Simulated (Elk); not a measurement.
Band table of AlPt, speed of light × 1.15

```xyz
2
Lattice="3.0915 0.0000 0.0000 0.0000 3.0915 0.0000 0.0000 0.0000 3.0915" Properties=species:S:1:pos:R:3 pbc="T T T"
Al    0.0000    0.0000    0.0000
Pt    1.5458    1.5458    1.5458
```

The cell is Materials Project entry mp-10903, used as a structure alone.

Computed with Elk 11.2.3 (with local patches); functional PBE, scalar-relativistic. Settings: a Γ-centred 10×10×10 k mesh, Fermi–Dirac smearing of 0.054 eV, R·Kmax = 7.5, lmax = 8, sphere radii Al 2.11, Pt 2.69 bohr, no spin polarisation. Methods: all-electron APW+lo with Dirac cores.

This run: speed of light scaled by 1.15.

The speed of light is scaled for the sake of the experiment; factors under 1 make relativity stronger than in nature.

Spin–orbit coupling is left out of the bands (the Dirac cores keep it), which matters for the heavy atoms. Elk's basis wasn't converged run by run.

Path points, in fractions of the reciprocal vectors: Γ (0.000, 0.000, 0.000), X (0.000, 0.500, 0.000), M (0.500, 0.500, 0.000), R (0.500, 0.500, 0.500). The distance column jumps between branches of the path. Levels in eV from the Fermi level; bands 14 to 25, counted from the lowest band of the run. The gap is zero.

```
# k(1/Å) point b14 b15 b16 b17 b18 b19 b20 b21 b22 b23 b24 b25
0.000 Γ -11.32 -5.77 -5.77 -2.85 -2.85 -2.85 3.86 3.86 3.86 8.90 8.90 10.31
0.203 - -11.14 -5.72 -5.70 -3.02 -3.02 -2.83 2.88 4.19 4.19 8.56 9.38 11.18
0.406 - -10.61 -5.58 -5.57 -3.42 -3.42 -2.78 1.17 5.05 5.05 7.77 9.77 13.61
0.610 - -9.78 -5.67 -5.40 -3.84 -3.84 -2.73 -0.20 6.24 6.24 6.90 10.11 13.00
0.813 - -8.73 -6.28 -5.25 -4.14 -4.14 -2.68 -0.85 6.25 7.61 7.61 10.49 11.20
1.016 X -7.87 -7.04 -5.19 -4.25 -4.25 -2.66 -0.99 6.02 8.64 8.64 10.03 10.03
1.219 - -7.67 -7.11 -5.10 -4.22 -4.17 -2.80 -0.99 5.91 7.41 9.06 9.15 9.86
1.423 - -7.30 -7.13 -4.82 -4.13 -3.93 -3.14 -1.01 5.31 5.36 8.98 9.42 10.23
1.626 - -7.52 -6.38 -4.33 -4.03 -3.58 -3.52 -1.09 3.43 4.33 8.89 9.75 11.95
1.829 - -7.70 -5.74 -3.94 -3.80 -3.62 -3.24 -1.34 1.99 3.50 8.48 10.99 12.62
2.032 M -7.76 -5.51 -3.90 -3.90 -3.09 -3.09 -1.64 1.44 3.18 8.33 12.19 12.19
2.272 - -7.71 -5.81 -3.88 -3.84 -3.55 -3.55 -1.10 1.91 3.77 8.51 10.91 12.57
2.511 - -8.10 -6.05 -4.28 -4.09 -3.78 -3.65 -0.09 2.16 5.67 8.49 10.16 12.23
2.751 - -9.25 -5.63 -4.91 -4.26 -3.58 -3.40 1.04 2.29 7.18 7.39 10.99 12.96
2.990 - -10.34 -5.54 -5.38 -3.75 -3.29 -3.13 2.24 2.64 5.53 8.20 11.30 13.41
3.230 - -11.07 -5.69 -5.67 -3.10 -2.99 -2.93 3.34 3.36 4.32 8.74 9.61 11.30
3.469 Γ -11.32 -5.77 -5.77 -2.85 -2.85 -2.85 3.86 3.86 3.86 8.90 8.90 10.31
3.721 - -11.04 -5.67 -5.67 -3.07 -3.00 -3.00 3.62 3.63 3.63 9.27 9.27 11.34
3.972 - -10.25 -5.40 -5.40 -3.59 -3.43 -3.43 3.18 3.18 3.31 10.19 10.19 12.91
4.224 - -9.06 -5.09 -5.09 -4.04 -3.93 -3.93 2.84 2.84 3.21 9.96 10.54 10.54
4.475 - -7.84 -5.37 -5.37 -3.81 -3.72 -3.72 2.68 2.68 3.00 7.46 9.06 9.06
4.727 - -7.08 -5.98 -5.98 -2.91 -2.91 -2.36 2.15 2.51 2.51 6.22 7.35 7.35
4.978 - -6.71 -6.42 -6.42 -2.02 -2.02 0.02 1.04 2.17 2.17 5.95 6.19 6.19
5.230 R -6.58 -6.58 -6.58 -1.57 -1.57 0.51 1.90 1.90 1.90 5.80 5.80 5.80
5.469 - -6.72 -6.45 -6.40 -2.14 -1.86 0.64 0.79 1.33 2.68 5.80 5.87 6.74
5.709 - -6.99 -6.10 -5.97 -3.13 -2.95 -0.45 -0.38 2.36 4.29 5.78 5.84 8.63
5.948 - -7.20 -5.94 -5.57 -4.01 -3.82 -1.78 -0.80 4.15 5.78 5.99 6.02 10.75
6.188 - -7.23 -6.83 -4.96 -4.67 -3.41 -3.00 -0.94 5.83 6.22 6.55 7.49 12.38
6.427 - -7.60 -7.12 -5.06 -4.45 -3.90 -2.87 -0.99 5.94 7.68 8.35 8.37 10.72
6.667 X -7.87 -7.04 -5.19 -4.25 -4.25 -2.66 -0.99 6.02 8.64 8.64 10.03 10.03
8.104 R -6.58 -6.58 -6.58 -1.57 -1.57 0.51 1.90 1.90 1.90 5.80 5.80 5.80
8.358 - -6.79 -6.37 -6.37 -2.45 -1.58 0.98 1.08 1.08 1.76 5.90 6.76 6.76
8.612 - -7.24 -5.76 -5.76 -3.98 -1.61 -0.43 -0.43 1.59 2.02 6.34 8.69 8.69
8.866 - -7.62 -5.10 -4.82 -4.82 -1.97 -1.97 -1.63 1.48 2.89 7.38 10.82 10.82
9.120 M -7.76 -5.51 -3.90 -3.90 -3.09 -3.09 -1.64 1.44 3.18 8.33 12.19 12.19
```

Run time: the Elk run behind this (2 atoms in its input) took 28 s on one thread of Arm Neoverse V1. Launch command: `OMP_NUM_THREADS=1 elk`. The host was shared with other jobs, which can slow a run.
